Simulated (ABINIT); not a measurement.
# TlCl (Pm-3m) in ABINIT: a series of runs, part 2 of 3

ABINIT 10.8.3 (patched build). Earlier steps stand in the parts before.

**3. Single point, PBEsol**

run.abi

```
pp_dirpath "./"
pseudos "Tl.upf, Cl.upf"

acell 7.2452099618 7.2452099618 7.2452099618
rprim
     1.0000000000     0.0000000000     0.0000000000
     0.0000000000     1.0000000000     0.0000000000
     0.0000000000     0.0000000000     1.0000000000
ntypat 2
znucl 81 17
natom 2
typat 1 2
xred
     0.0000000000     0.0000000000     0.0000000000
     0.5000000000     0.5000000000     0.5000000000

ecut 734.707429 eV

kptopt 1
ngkpt 5 5 5
nshiftk 1
shiftk 0.0 0.0 0.0

ixc -116133

nband 14
occopt 3
tsmear 0.05 eV

nstep 100
tolvrs 1.0e-10

iomode 3
prtwf 0
prtden 0
prteig 0
prtebands 0
```

Potentials or basis: PseudoDojo NC SR PBEsol v0.4.1 standard.

Started as:

```console
$ abinit run.abi > log 2>&1
```

run.abo:

```text
.Version 10.8.3 of ABINIT
 Symmetries : space group Pm -3 m (#221); Bravais cP (primitive cubic)
================================================================================
 Values of the parameters that define the memory need of the present run
     intxc =       0    ionmov =       0      iscf =       7    lmnmax =       6
     lnmax =       6     mgfft =      36  mpssoang =       3    mqgrid =    3001
     natom =       2  nloc_mem =       1    nspden =       1   nspinor =       1
    nsppol =       1      nsym =      48    n1xccc =    2501    ntypat =       2
    occopt =       3   xclevel =       2
       mpw =        2569          nfft =       46656          nkpt =          10
================================================================================
================================================================================

--------------------------------------------------------------------------------
------------- Echo of variables that govern the present computation ------------
--------------------------------------------------------------------------------
 -outvars: echo values of preprocessed input variables --------
            acell      7.2452099618E+00  7.2452099618E+00  7.2452099618E+00 Bohr
              amu      2.04383300E+02  3.54527000E+01
             ecut      2.70000000E+01 Hartree
              ixc     -116133
         kptrlatt        5    0    0      0    5    0      0    0    5
          kptrlen      3.62260498E+01
            natom           2
            nband          14
            ngfft          36      36      36
             nkpt          10
            nstep         100
             nsym          48
           ntypat           2
           occopt           3
           prtden           0
        prtebands           0
           prteig           0
            prtwf           0
          spgroup         221
           tolvrs      1.00000000E-10
           tsmear      1.83746611E-03 Hartree
            typat      1  2
           xangst      0.0000000000E+00  0.0000000000E+00  0.0000000000E+00
                       1.9169999987E+00  1.9169999987E+00  1.9169999987E+00
            xcart      0.0000000000E+00  0.0000000000E+00  0.0000000000E+00
                       3.6226049809E+00  3.6226049809E+00  3.6226049809E+00
             xred      0.0000000000E+00  0.0000000000E+00  0.0000000000E+00
                       5.0000000000E-01  5.0000000000E-01  5.0000000000E-01
            znucl       81.00000   17.00000

================================================================================

 chkinp: Checking input parameters for consistency.

================================================================================
== DATASET  1 ==================================================================

--- !DatasetInfo
iteration_state: {dtset: 1, }
dimensions: {natom: 2, nkpt: 10, mband: 14, nsppol: 1, nspinor: 1, nspden: 1, mpw: 2569, }
cutoff_energies: {ecut:  27.0, pawecutdg:  -1.0, }
electrons: {nelect:   2.00000000E+01, charge:   0.00000000E+00, occopt:   3.00000000E+00, tsmear:   1.83746611E-03, }
meta: {optdriver: 0, ionmov: 0, optcell: 0, iscf: 7, paral_kgb: 0, }
...

 Real(R)+Recip(G) space primitive vectors, cartesian coordinates (Bohr,Bohr^-1):
 R(1)=  7.2452100  0.0000000  0.0000000  G(1)=  0.1380222  0.0000000  0.0000000
 R(2)=  0.0000000  7.2452100  0.0000000  G(2)=  0.0000000  0.1380222  0.0000000
 R(3)=  0.0000000  0.0000000  7.2452100  G(3)=  0.0000000  0.0000000  0.1380222
 Unit cell volume ucvol=  3.8032329E+02 bohr^3
 Angles (23,13,12)=  9.00000000E+01  9.00000000E+01  9.00000000E+01 degrees

 getcut: wavevector=  0.0000  0.0000  0.0000  ngfft=  36  36  36
         ecut(hartree)=     27.000   => boxcut(ratio)=   2.12424

--- Pseudopotential description ------------------------------------------------
- pspini: atom type   1  psp file is ./Tl.upf
12 -116133 2 -1 2008                          pspcod,pspxc,lmax,lloc,mmax
     nproj     2     2     2

- pspini: atom type   2  psp file is ./Cl.upf
12 -116133 2 -1 1028                          pspcod,pspxc,lmax,lloc,mmax
     nproj     2     2     2

   9.23974913E+02                                ecore*ucvol(ha*bohr**3)
--------------------------------------------------------------------------------

================================================================================

--- !BeginCycle
iteration_state: {dtset: 1, }
solver: {iscf: 7, nstep: 100, nline: 4, wfoptalg: 0, }
tolerances: {tolvrs: 1.00E-10, }
...

     iter   Etot(hartree)      deltaE(h)  residm     vres2
 ETOT  1  -76.908127714707    -7.691E+01 2.199E-01 9.540E+01
 ETOT  2  -77.109266000633    -2.011E-01 4.772E-03 1.752E+01
 ETOT  3  -77.115590162905    -6.324E-03 1.293E-03 9.344E-01
 ETOT  4  -77.115666129357    -7.597E-05 6.396E-04 4.711E-02
 ETOT  5  -77.115681000946    -1.487E-05 2.188E-04 1.726E-02
 ETOT  6  -77.115683984042    -2.983E-06 2.081E-04 2.642E-05
 ETOT  7  -77.115683987188    -3.145E-09 8.788E-05 9.124E-07
 ETOT  8  -77.115683987328    -1.407E-10 6.952E-05 2.144E-08
 ETOT  9  -77.115683987334    -5.144E-12 6.715E-05 7.788E-10
 ETOT 10  -77.115683987333     2.842E-13 4.962E-05 1.366E-12

 At SCF step   10       vres2   =  1.37E-12 < tolvrs=  1.00E-10 =>converged.

 Cartesian components of stress tensor (hartree/bohr^3)
  sigma(1 1)=  5.10862472E-05  sigma(3 2)=  0.00000000E+00
  sigma(2 2)=  5.10862472E-05  sigma(3 1)=  0.00000000E+00
  sigma(3 3)=  5.10862472E-05  sigma(2 1)=  0.00000000E+00

--- !ResultsGS
iteration_state: {dtset: 1, }
comment   : Summary of ground state results
lattice_vectors:
- [  7.2452100,   0.0000000,   0.0000000, ]
- [  0.0000000,   7.2452100,   0.0000000, ]
- [  0.0000000,   0.0000000,   7.2452100, ]
lattice_lengths: [   7.24521,    7.24521,    7.24521, ]
lattice_angles: [ 90.000,  90.000,  90.000, ] # degrees, (23, 13, 12)
lattice_volume:   3.8032329E+02
convergence: {deltae:  2.842E-13, res2:  1.366E-12, residm:  4.962E-05, diffor: null, }
etotal    :  -7.71156840E+01
entropy   :   0.00000000E+00
fermie    :   1.11571200E-01
cartesian_stress_tensor: # hartree/bohr^3
- [  5.10862472E-05,   0.00000000E+00,   0.00000000E+00, ]
- [  0.00000000E+00,   5.10862472E-05,   0.00000000E+00, ]
- [  0.00000000E+00,   0.00000000E+00,   5.10862472E-05, ]
pressure_GPa:  -1.5030E+00
xred      :
- [  0.0000E+00,   0.0000E+00,   0.0000E+00, Tl]
- [  5.0000E-01,   5.0000E-01,   5.0000E-01, Cl]
cartesian_forces: # hartree/bohr
- [ -0.00000000E+00,  -0.00000000E+00,  -0.00000000E+00, ]
- [ -0.00000000E+00,  -0.00000000E+00,  -0.00000000E+00, ]
force_length_stats: {min:   0.00000000E+00, max:   0.00000000E+00, mean:   0.00000000E+00, }
...

 Integrated electronic density in atomic spheres:
 ------------------------------------------------
 Atom  Sphere_radius  Integrated_density
    1        2.00000          9.36371478
    2        2.00000          4.98526574
================================================================================

 ----iterations are completed or convergence reached----

 Mean square residual over all n,k,spin=   48.911E-08; max=  49.625E-06
 reduced coordinates (array xred) for    2 atoms
       0.000000000000      0.000000000000      0.000000000000
       0.500000000000      0.500000000000      0.500000000000
 rms dE/dt=  0.0000E+00; max dE/dt=  0.0000E+00; dE/dt below (all hartree)
    1       0.000000000000      0.000000000000      0.000000000000
    2       0.000000000000      0.000000000000      0.000000000000

 cartesian coordinates (angstrom) at end:
    1      0.00000000000000     0.00000000000000     0.00000000000000
    2      1.91699999869546     1.91699999869546     1.91699999869546

 cartesian forces (hartree/bohr) at end:
    1     -0.00000000000000    -0.00000000000000    -0.00000000000000
    2     -0.00000000000000    -0.00000000000000    -0.00000000000000
 frms,max,avg= 0.0000000E+00 0.0000000E+00   0.000E+00  0.000E+00  0.000E+00 h/b

 cartesian forces (eV/Angstrom) at end:
    1     -0.00000000000000    -0.00000000000000    -0.00000000000000
    2     -0.00000000000000    -0.00000000000000    -0.00000000000000
 frms,max,avg= 0.0000000E+00 0.0000000E+00   0.000E+00  0.000E+00  0.000E+00 e/A
 length scales=  7.245209961800  7.245209961800  7.245209961800 bohr
              =  3.833999997391  3.833999997391  3.833999997391 angstroms
 Fermi (or HOMO) energy (hartree) =   0.11157   Average Vxc (hartree)=  -0.35316
 Eigenvalues (hartree) for nkpt=  10  k points:
 kpt#   1, nband= 14, wtk=  0.00800, kpt=  0.0000  0.0000  0.0000 (reduced coord)
  -0.43296   -0.29094   -0.29094   -0.28180   -0.28180   -0.28180   -0.09730    0.01639
   0.01639    0.01639    0.35317    0.35365    0.35740    0.35740
      occupation numbers for kpt#   1
   2.00000    2.00000    2.00000    2.00000    2.00000    2.00000    2.00000    2.00000
   2.00000    2.00000    0.00000    0.00000    0.00000    0.00000
 prteigrs : prtvol=0 or 1, do not print more k-points.

--- !EnergyTerms
iteration_state     : {dtset: 1, }
comment             : Components of total free energy in Hartree
kinetic             :  3.69406688660505E+01
hartree             :  1.38100303461419E+01
xc                  : -2.34273556010497E+01
Ewald energy        : -5.27578359428210E+01
psp_core            :  2.42944601426716E+00
local_psp           : -4.57871151267095E+01
non_local_psp       : -8.32352254321277E+00
internal            : -7.71156839873333E+01
'-kT*entropy'       : -5.70946950491459E-15
total_energy        : -7.71156839873333E+01
total_energy_eV     : -2.09842466260234E+03
band_energy         : -3.78536999200002E+00
...

 Cartesian components of stress tensor (hartree/bohr^3)
  sigma(1 1)=  5.10862472E-05  sigma(3 2)=  0.00000000E+00
  sigma(2 2)=  5.10862472E-05  sigma(3 1)=  0.00000000E+00
  sigma(3 3)=  5.10862472E-05  sigma(2 1)=  0.00000000E+00

-Cartesian components of stress tensor (GPa)         [Pressure= -1.5030E+00 GPa]
- sigma(1 1)=  1.50300928E+00  sigma(3 2)=  0.00000000E+00
- sigma(2 2)=  1.50300928E+00  sigma(3 1)=  0.00000000E+00
- sigma(3 3)=  1.50300928E+00  sigma(2 1)=  0.00000000E+00

== END DATASET(S) ==============================================================
================================================================================

 -outvars: echo values of variables after computation  --------
            acell      7.2452099618E+00  7.2452099618E+00  7.2452099618E+00 Bohr
           etotal     -7.7115683987E+01
            fcart     -0.0000000000E+00 -0.0000000000E+00 -0.0000000000E+00
                      -0.0000000000E+00 -0.0000000000E+00 -0.0000000000E+00
           strten      5.1086247198E-05  5.1086247198E-05  5.1086247198E-05
                       0.0000000000E+00  0.0000000000E+00  0.0000000000E+00
           xangst      0.0000000000E+00  0.0000000000E+00  0.0000000000E+00
                       1.9169999987E+00  1.9169999987E+00  1.9169999987E+00
             xred      0.0000000000E+00  0.0000000000E+00  0.0000000000E+00
                       5.0000000000E-01  5.0000000000E-01  5.0000000000E-01
 Calculation completed.
```

Wall time 11 s (1 thread of Arm Neoverse V1, shared host); peak memory 0.07 GiB.

What came out:

```yaml
Free_energy: -2098.4247 eV
Pressure: -1.5 GPa
Band_gap_on_the_k_mesh: 2.81 eV, direct
Valence_electrons_inside_the_program's_atomic_spheres: Tl 9.36; Cl 4.99
```

Levels at points of the mesh, in eV from the valence-band top:
```
           k point  band 6  band 7  band 8  band 9  band 10  band 11  band 12  band 13  band 14
(0.00, 0.00, 0.00)   -9.33   -4.31   -1.22   -1.22    -1.22     7.95     7.96     8.06     8.06
```

Caveat: the cutoff is short for stress, so the pressure is rough; spin-orbit coupling is left out, which as a rule narrows the gap of such compounds by several tenths of an eV; an odd mesh through Γ misses points on the zone boundary, where band edges often lie.

**4. Single point, revPBE**

run.abi

```
pp_dirpath "./"
pseudos "Tl.upf, Cl.upf"

acell 3*1.0 Angstrom
rprim
     3.8340000000     0.0000000000     0.0000000000
     0.0000000000     3.8340000000     0.0000000000
     0.0000000000     0.0000000000     3.8340000000
ntypat 2
znucl 81 17
natom 2
typat 1 2
xred
     0.0000000000     0.0000000000     0.0000000000
     0.5000000000     0.5000000000     0.5000000000

ecut 31.0

kptopt 1
ngkpt 5 5 5
nshiftk 1
shiftk 0.0 0.0 0.0

ixc 14

nband 14
occopt 3
tsmear 0.05 eV

nstep 100
tolvrs 1.0e-10

iomode 3
prtwf 0
prtden 0
prteig 0
prtebands 0
prtvol 2
```

Potentials or basis: PseudoDojo NC SR PBE v0.4.1 standard.

Started as:

```console
$ abinit run.abi > log 2>&1
```

run.abo:

```text
.Version 10.8.3 of ABINIT
 Symmetries : space group Pm -3 m (#221); Bravais cP (primitive cubic)
================================================================================
 Values of the parameters that define the memory need of the present run
     intxc =       0    ionmov =       0      iscf =       7    lmnmax =       6
     lnmax =       6     mgfft =      40  mpssoang =       3    mqgrid =    3001
     natom =       2  nloc_mem =       1    nspden =       1   nspinor =       1
    nsppol =       1      nsym =      48    n1xccc =    2501    ntypat =       2
    occopt =       3   xclevel =       2
       mpw =        3149          nfft =       64000          nkpt =          10
================================================================================
================================================================================

--------------------------------------------------------------------------------
------------- Echo of variables that govern the present computation ------------
--------------------------------------------------------------------------------
 -outvars: echo values of preprocessed input variables --------
            acell      1.8897261259E+00  1.8897261259E+00  1.8897261259E+00 Bohr
              amu      2.04383300E+02  3.54527000E+01
             ecut      3.10000000E+01 Hartree
              ixc          14
         kptrlatt        5    0    0      0    5    0      0    0    5
          kptrlen      3.62260498E+01
            natom           2
            nband          14
            ngfft          40      40      40
             nkpt          10
            nstep         100
             nsym          48
           ntypat           2
           occopt           3
           prtden           0
        prtebands           0
           prteig           0
           prtvol           2
            prtwf           0
            rprim      3.8340000000E+00  0.0000000000E+00  0.0000000000E+00
                       0.0000000000E+00  3.8340000000E+00  0.0000000000E+00
                       0.0000000000E+00  0.0000000000E+00  3.8340000000E+00
[... 191 lines left out ...]
  -0.41835   -0.28625   -0.28118   -0.28042   -0.28042   -0.27755   -0.11577    0.03773
   0.03773    0.06880    0.17919    0.32761    0.32761    0.40058
      occupation numbers for kpt#   3
   2.00000    2.00000    2.00000    2.00000    2.00000    2.00000    2.00000    2.00000
[... 28 lines left out ...]
      occupation numbers for kpt#   8
   2.00000    2.00000    2.00000    2.00000    2.00000    2.00000    2.00000    2.00000
   2.00000    2.00000    0.00000    0.00000    0.00000    0.00000
 kpt#   9, nband= 14, wtk=  0.19200, kpt=  0.4000  0.4000  0.2000 (reduced coord)
  -0.41224   -0.28187   -0.28121   -0.28082   -0.27951   -0.27663   -0.06128   -0.01423
   0.01701    0.02541    0.22553    0.23704    0.30065    0.44384
      occupation numbers for kpt#   9
   2.00000    2.00000    2.00000    2.00000    2.00000    2.00000    2.00000    2.00000
   2.00000    2.00000    0.00000    0.00000    0.00000    0.00000
 kpt#  10, nband= 14, wtk=  0.06400, kpt=  0.4000  0.4000  0.4000 (reduced coord)
  -0.40859   -0.28356   -0.28356   -0.28200   -0.27651   -0.27651   -0.03007    0.00484
   0.00484    0.01442    0.19345    0.19345    0.22527    0.51108
      occupation numbers for kpt#  10
   2.00000    2.00000    2.00000    2.00000    2.00000    2.00000    2.00000    2.00000
   2.00000    2.00000    0.00000    0.00000    0.00000    0.00000
 Total charge density [el/Bohr^3]
)     Maximum=    7.0112E-01  at reduced coord.    0.0000    0.9000    0.9250
)Next maximum=    7.0112E-01  at reduced coord.    0.0000    0.1000    0.9250
)     Minimum=    1.2644E-04  at reduced coord.    0.0000    0.0000    0.0000
)Next minimum=    4.3050E-03  at reduced coord.    0.5000    0.5000    0.5000
   Integrated=    2.0000E+01

--- !EnergyTerms
iteration_state     : {dtset: 1, }
comment             : Components of total free energy in Hartree
kinetic             :  3.70812945346086E+01
hartree             :  1.39178692692370E+01
xc                  : -2.37223430435949E+01
Ewald energy        : -5.27578359069187E+01
psp_core            :  2.44635729064123E+00
local_psp           : -4.58763310510779E+01
non_local_psp       : -8.40480908257600E+00
internal            : -7.73157979896808E+01
'-kT*entropy'       :  1.55136662773639E-15
total_energy        : -7.73157979896808E+01
total_energy_eV     : -2.10387004201344E+03
band_energy         : -3.66301142586701E+00
...

 Cartesian components of stress tensor (hartree/bohr^3)
  sigma(1 1)= -9.60280263E-05  sigma(3 2)=  0.00000000E+00
  sigma(2 2)= -9.60280263E-05  sigma(3 1)=  0.00000000E+00
  sigma(3 3)= -9.60280263E-05  sigma(2 1)=  0.00000000E+00

-Cartesian components of stress tensor (GPa)         [Pressure=  2.8252E+00 GPa]
- sigma(1 1)= -2.82524208E+00  sigma(3 2)=  0.00000000E+00
- sigma(2 2)= -2.82524208E+00  sigma(3 1)=  0.00000000E+00
- sigma(3 3)= -2.82524208E+00  sigma(2 1)=  0.00000000E+00

== END DATASET(S) ==============================================================
================================================================================

 -outvars: echo values of variables after computation  --------
            acell      1.8897261259E+00  1.8897261259E+00  1.8897261259E+00 Bohr
           etotal     -7.7315797990E+01
            fcart     -0.0000000000E+00 -0.0000000000E+00 -0.0000000000E+00
                      -0.0000000000E+00 -0.0000000000E+00 -0.0000000000E+00
            rprim      3.8340000000E+00  0.0000000000E+00  0.0000000000E+00
                       0.0000000000E+00  3.8340000000E+00  0.0000000000E+00
                       0.0000000000E+00  0.0000000000E+00  3.8340000000E+00
           strten     -9.6028026350E-05 -9.6028026350E-05 -9.6028026350E-05
                       0.0000000000E+00  0.0000000000E+00  0.0000000000E+00
           xangst      0.0000000000E+00  0.0000000000E+00  0.0000000000E+00
                       1.9170000000E+00  1.9170000000E+00  1.9170000000E+00
             xred      0.0000000000E+00  0.0000000000E+00  0.0000000000E+00
                       5.0000000000E-01  5.0000000000E-01  5.0000000000E-01
 Calculation completed.
```

It took 15 s on 1 thread of Arm Neoverse V1, shared host; peak memory 0.07 GiB.

What came out:

```
Free energy                                           : -2103.8700 eV
Pressure                                              : 2.8 GPa
Band gap on the k mesh                                : 3.00 eV, direct
Valence electrons inside the program's atomic spheres : Tl 9.38; Cl 5.03
```

Levels at points of the mesh, in eV from the valence-band top:
```
           k point  band 8  band 9  band 10  band 11  band 12  band 13
(0.00, 0.00, 0.00)   -1.22   -1.22    -1.22     8.17     8.17     8.19
```

Caveat: the potentials were made for another functional, which shifts forces and pressure; spin-orbit coupling is left out, which as a rule narrows the gap of such compounds by several tenths of an eV; an odd mesh through Γ misses points on the zone boundary, where band edges often lie.

(Part 2 of 3 ends here.)
